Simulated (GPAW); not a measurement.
# AlBW (Cmcm) in GPAW: single point with SCAN

Aim: the single point of AlBW with SCAN.

All numbers are computed with GPAW 26.7.0; they aren't measurements. Logs are shortened: lines on timing, memory, paths and dates and some standing lists are left out, and cuts for length are marked. The log counts tension as positive stress, the text compression.

## 1. The structure

It takes space group Cmcm (No. 63, orthorhombic). Conventional cell: a = 3.206 Å, b = 13.917 Å, c = 3.104 Å, α = 90.00°, β = 90.00°, γ = 90.00°. Around W (site symmetry m2m) lie 6 B at 2.36 Å and 4 Al at 2.70 Å. Al (site symmetry m2m) has 1 B at 2.30 Å and 4 Al at 2.63 Å as nearest neighbours. B (site symmetry m2m) has 2 B at 1.83 Å as nearest neighbours.

The cell comes from a database or a generator and needn't be the stable form of this composition.

## 2. Single point, SCAN

Contents of run.py:

```python
import spglib
from ase import Atoms
from ase.dft.bandgap import bandgap
from ase.io import read, write
from ase.units import GPa
from gpaw import GPAW, PW

atoms = read('AlBW.cif')
cell, positions, numbers = spglib.find_primitive(
    (atoms.cell[:], atoms.get_scaled_positions(), atoms.numbers), symprec=1e-4)
atoms = Atoms(numbers, cell=cell, scaled_positions=positions, pbc=True)

calc = GPAW(mode=PW(650),
            xc='MGGA_X_SCAN+MGGA_C_SCAN',
            kpts={'size': (5, 5, 5), 'gamma': True},
            occupations={'name': 'fermi-dirac', 'width': 0.05},
            setups={'W': '6'},
            nbands=-18,
            maxiter=120,
            txt='gpaw.txt')
atoms.calc = calc
energy = atoms.get_potential_energy()
forces = atoms.get_forces()
stress = atoms.get_stress()
calc.write('gs.gpw')
write('result.traj', atoms)
print(f'Energy: {energy:.6f} eV')
print('Forces (eV/A):')
print(forces.round(4))
print('Stress (GPa):', (stress / GPa).round(3))
print('Fermi level:', round(calc.get_fermi_level(), 4), 'eV')
print(f'Gap: {bandgap(calc)[0]:.4f} eV, direct: {bandgap(calc, direct=True)[0]:.4f} eV')
```

Contents of AlBW.cif:

```cif
data_AlBW
_cell_length_a 3.20596074
_cell_length_b 13.91739956
_cell_length_c 3.10444525
_cell_angle_alpha 90.00000000
_cell_angle_beta 90.00000000
_cell_angle_gamma 90.00000000
_space_group_name_H-M_alt 'Cmcm'
_space_group_name_Hall '-C 2c 2'
_space_group_IT_number 63
loop_
_space_group_symop_operation_xyz
'x,y,z'
'-x,-y,-z'
'-x,-y,z+1/2'
'x,y,-z+1/2'
'x,-y,-z'
'-x,y,z'
'-x,y,-z+1/2'
'x,-y,z+1/2'
'x+1/2,y+1/2,z'
'-x+1/2,-y+1/2,-z'
'-x+1/2,-y+1/2,z+1/2'
'x+1/2,y+1/2,-z+1/2'
'x+1/2,-y+1/2,-z'
'-x+1/2,y+1/2,z'
'-x+1/2,y+1/2,-z+1/2'
'x+1/2,-y+1/2,z+1/2'
loop_
_atom_site_label
_atom_site_type_symbol
_atom_site_symmetry_multiplicity
_atom_site_Wyckoff_symbol
_atom_site_fract_x
_atom_site_fract_y
_atom_site_fract_z
_atom_site_occupancy
W1 W 4 c 0.0000000000 0.0904182500 0.7500000000 1
Al1 Al 4 c 0.5000000000 0.1998615300 0.2500000000 1
B1 B 4 c 0.5000000000 0.0345152900 0.2500000000 1
```

Potentials or basis: GPAW PAW data sets (gpaw-data 1.2.1), other valence, pw.

Run with:

```sh
$ OMP_NUM_THREADS=1 python run.py
```

gpaw.txt:

```text
__  _  _
 | _ |_)|_||  |
 |__||  | ||/\| - 26.7.0

Input parameters:
  mode=PW(ecut=650.0),
  kpts=MonkhorstPack(size=(5, 5, 5), gamma=True),
  maxiter=120,
  nbands=-18,
  occupations=Occupations(name='fermi-dirac', width=0.05),
  setups={'W': '6'},
  xc=XC(name='MGGA_X_SCAN+MGGA_C_SCAN')

Diagonalizing LCAO Hamiltonian
Converting LCAO to pw mode

              W
          B Al

         AlB
       W

Atoms  # Å, Bohr magnetons
|   | symbol |        x |         y |        z |    initial magnetic moments |
|---|--------|----------|-----------|----------|-----------------------------|
| 0 |      W | 1.602980 | -5.700313 | 2.328334 | ( 0.0000,  0.0000,  0.0000) |
| 1 |      W | 1.602980 |  5.700313 | 0.776111 | ( 0.0000,  0.0000,  0.0000) |
| 2 |     Al | 1.602980 |  2.781553 | 0.776111 | ( 0.0000,  0.0000,  0.0000) |
| 3 |     Al | 1.602980 | -2.781553 | 2.328334 | ( 0.0000,  0.0000,  0.0000) |
| 4 |      B | 1.602980 |  0.480363 | 0.776111 | ( 0.0000,  0.0000,  0.0000) |
| 5 |      B | 1.602980 | -0.480363 | 2.328334 | ( 0.0000,  0.0000,  0.0000) |

Unit cell  # Å
| periodic |        x |         y |        z |  lengths |     angles |
|----------|----------|-----------|----------|----------|------------|
|      yes | 1.602980 | -6.958700 | 0.000000 | 7.140942 |  90.000000 |
|      yes | 1.602980 |  6.958700 | 0.000000 | 7.140942 |  90.000000 |
|      yes | 0.000000 |  0.000000 | 3.104445 | 3.104445 | 154.055696 |

Number of symmetries: 4
Symmetry operations  # r_c * U_cc + t_c -> r_c
|   | kind |            matrix            |
|---|------|------------------------------|
| 0 |  E   |  1, 0, 0,  0, 1, 0,  0, 0, 1 |
| 1 |  C2  |  0, 1, 0,  1, 0, 0,  0, 0,-1 |
| 2 |  σ   |  0,-1, 0, -1, 0, 0,  0, 0, 1 |
| 3 |  i   | -1, 0, 0,  0,-1, 0,  0, 0,-1 |

BZ-sampling:
  Number of BZ points: 125
  Number of IBZ points: 39

  Monkhorst-Pack size: [5, 5, 5]
  Monkhorst-Pack shift: [0, 0, 0]

K-points  # in reciprocal-cell coordinates
|     |                                coordinates |     weight |
|-----|--------------------------------------------|------------|
|   0 | (  0.00000000,   0.00000000,   0.00000000) | 0.00800000 |
|   1 | (  0.00000000,   0.00000000,   0.20000000) | 0.01600000 |
|   2 | (  0.00000000,   0.00000000,   0.40000000) | 0.01600000 |
|   3 | (  0.20000000,  -0.20000000,  -0.40000000) | 0.01600000 |
|   4 | (  0.20000000,  -0.20000000,  -0.20000000) | 0.01600000 |
|   5 | (  0.20000000,  -0.20000000,   0.00000000) | 0.01600000 |
|   6 | (  0.20000000,  -0.20000000,   0.20000000) | 0.01600000 |
|   7 | (  0.20000000,  -0.20000000,   0.40000000) | 0.01600000 |
|   8 | (  0.20000000,   0.00000000,  -0.40000000) | 0.03200000 |
|   9 | (  0.20000000,   0.00000000,  -0.20000000) | 0.03200000 |
| ... |                                            |            |
|  38 | (  0.40000000,   0.40000000,   0.40000000) | 0.03200000 |

Plane wave coefficients: 2631
Cutoff: 650.0 eV

Spin-components: 1 (collinear spins)
Bands:           30
Projectors:      32
Spin-degeneracy: 2
Datatype:        complex128

Parallelization:
  kpt:    1
  domain: 1
  band:   1

Density:
  Valence electrons: 24.0
  Components: 1
  Grid points: [42 42 20]
  Charge: 0.0  # |e|

Potential:
  Grid points: [42 42 20]

species:
  W:
    name:    Tungsten
    Z:       74.0
    valence: 6
    core:    68
    charge:  0.0  # [|e|]
    compensation charges:
      type: gauss
      rc: 0.47  # [Å]
      lmax: 2
    cutoffs:
      filter: 2.63  # [Å]
      core: 3.38  # [Å]
    projectors
    | kind |    occ | energy [eV] | rcut [Å] |
    |------|--------|-------------|----------|
    |   6s |  2.000 |      -5.697 |    1.482 |
    |   6p |  0.000 |      -1.367 |    1.482 |
    |   5d |  4.000 |      -4.494 |    1.482 |
    |    s |        |      21.515 |    1.482 |
    |    p |        |      25.844 |    1.482 |
    |    d |        |      22.717 |    1.482 |

    Using partial waves for W as LCAO basis

  Al:
    name:    Aluminium
    Z:       13.0
    valence: 3
    core:    10
    charge:  0.0  # [|e|]
    compensation charges:
      type: gauss
      rc: 0.34  # [Å]
      lmax: 2
    cutoffs:
      filter: 1.91  # [Å]
      core: 2.36  # [Å]
    projectors
    | kind |    occ | energy [eV] | rcut [Å] |
    |------|--------|-------------|----------|
    |   3s |  2.000 |      -7.753 |    1.085 |
    |   3p |  1.000 |      -2.712 |    1.085 |
    |    s |        |      19.459 |    1.085 |
    |    p |        |      24.499 |    1.085 |
    |    d |        |       0.000 |    1.085 |

    Using partial waves for Al as LCAO basis

  B:
    name:    Boron
    Z:       5.0
    valence: 3
    core:    2
    charge:  0.0  # [|e|]
    compensation charges:
      type: gauss
      rc: 0.20  # [Å]
      lmax: 2
    cutoffs:
      filter: 1.14  # [Å]
      core: 1.38  # [Å]
    projectors
    | kind |    occ | energy [eV] | rcut [Å] |
    |------|--------|-------------|----------|
    |   2s |  2.000 |      -9.443 |    0.635 |
    |   2p |  1.000 |      -3.606 |    0.635 |
    |    s |        |      17.768 |    0.635 |
    |    p |        |      23.605 |    0.635 |
    |    d |        |       0.000 |    0.635 |

    Using partial waves for B as LCAO basis

Reference energy: -892089.169000  # eV

eigensolver:
  PPCG
  Converge bands: occupied
  niter=2

density mixing:
  MSR1-Mixer
  Pratt-step length: 0.05
  Maximum mixing coefficient: 0.75
  Old densities: 10
  SVD Regularization: 0.005
  Good broyden scale: 1.0
  Trust region scale: 1.0
  Backstep threshold: 4.0
  History deletion threshold: 6.0
  Fourier metric: weight=20.0, sigma=0.015

occupation numbers:
  Fermi-Dirac:
    width: 0.0500  # eV

poisson solver:
  ecut: 5200.0  # eV

xc functional:
  name: MGGA_X_SCAN+MGGA_C_SCAN with 2 nearest neighbor stencil

convergence criteria:
- Maximum [total energy] change in last 3 cyles: 0.0005 eV / valence electron
- Maximum integral of absolute [dens]ity change: 0.0001 electrons / valence electron
- Maximum integral of absolute [eigenst]ate change: 4e-08 eV^2 / valence electron
maximum number of iterations: 120

SCF iterations
|iter     | |      energy | eigst |  dens |
|---------|-|-------------|-------|-------|
|iter:   1| | -125.103703 | +0.36 |       |
|iter:   2| | -124.752090 | -0.91 | -0.90 |
|iter:   3| | -124.156799 | -1.24 | -0.97 |
|iter:   4| | -124.154026 | -1.47 | -1.24 |
|iter:   5| | -124.227956 | -2.34 | -1.64 |
|iter:   6| | -124.249962 | -2.37 | -1.82 |
|iter:   7| | -124.249945 | -3.26 | -2.40 |
|iter:   8| | -124.249599c| -4.06 | -2.73 |
|iter:   9| | -124.249487c| -5.20 | -3.00 |
|iter:  10| | -124.249487c| -5.58 | -3.20 |
|iter:  11| | -124.249493c| -6.40 | -3.65 |
|iter:  12| | -124.249494c| -7.29 | -4.39c|
|iter:  13| | -124.249494c| -8.04c| -4.87c|

Converged in 13 steps
Energy contributions relative to reference atoms: (reference = -892089.169000)

Energy contributions:
  Kinetic:          55.386648
  Coulomb:         -48.029519
  Zero:              0.760720
  External:          0.000000
  Xc:             -132.360541
  Entropy:          -0.013605
  Spinorbit:         0.000000
  ----------------------------
  Free energy:    -124.256297
  Extrapolated:   -124.249494

dipole moment: (-0.000008, -0.000000, -0.000007)  # |e|*Ang

Fermi level: 11.628
Eigenvalues  # (at kpt = [0.000, 0.000, 0.000])
| band index |      eig [eV] | occ [0-2] |
|------------|---------------|-----------|
|          0 |        -3.011 |     2.000 |
|        ... |               |           |
|          2 |         1.289 |     2.000 |
|          3 |         6.545 |     2.000 |
|          4 |         6.707 |     2.000 |
|          5 |         6.788 |     2.000 |
|          6 |         6.874 |     2.000 |
|          7 |         7.299 |     2.000 |
[... 8 lines left out ...]
|         16 |        14.994 |     0.000 |
|         17 |        15.445 |     0.000 |
|        ... |               |           |
|         29 |        25.519 |     0.000 |

No gap
No difference between direct/indirect transitions

Forces  # eV/Ang
|       x |        y |        z |
|---------|----------|----------|
| 0.00000 |  0.19324 | -0.00000 |  # W    0
| 0.00000 | -0.19324 |  0.00000 |  # W    1
| 0.00000 |  0.02721 |  0.00000 |  # Al   2
| 0.00000 | -0.02721 | -0.00000 |  # Al   3
| 0.00000 | -0.02549 |  0.00000 |  # B    4
| 0.00000 |  0.02549 | -0.00000 |  # B    5

Stress tensor  # eV/Ang^3
|         x |         y |         z |
|-----------|-----------|-----------|
| -0.009948 |  0.000000 |  0.000000 |
|  0.000000 | -0.011235 |  0.000000 |
|  0.000000 |  0.000000 | -0.002773 |

# Writing to gs.gpw (mode='')
```

Run time: 4.9 min. Hardware: 1 thread of Arm Neoverse V2, shared host; peak memory 0.45 GiB.

Results:

```yaml
Free_energy: -124.2563 eV
Pressure: 1.3 GPa
Largest_force: 0.193 eV/Å
Band_gap_on_the_k_mesh: none (metal or under the smearing width)
```

Forces in eV/Å, atoms in the order of the input:
```
W    0.000  0.193  0.000
W    0.000 -0.193  0.000
Al   0.000  0.027  0.000
Al   0.000 -0.027  0.000
B    0.000 -0.025  0.000
B    0.000  0.025  0.000
```

Caveat: the k mesh is coarse (spacing up to 0.40 Å⁻¹), so the values aren't converged; the cutoff is short for stress and forces, so pressures can be off by a GPa or more; the PAW data sets were made with another functional, which shifts forces and pressure a little; the program warned that so skewed a cell can give wrong results. Spin-orbit coupling is left out, which matters for the levels of W.
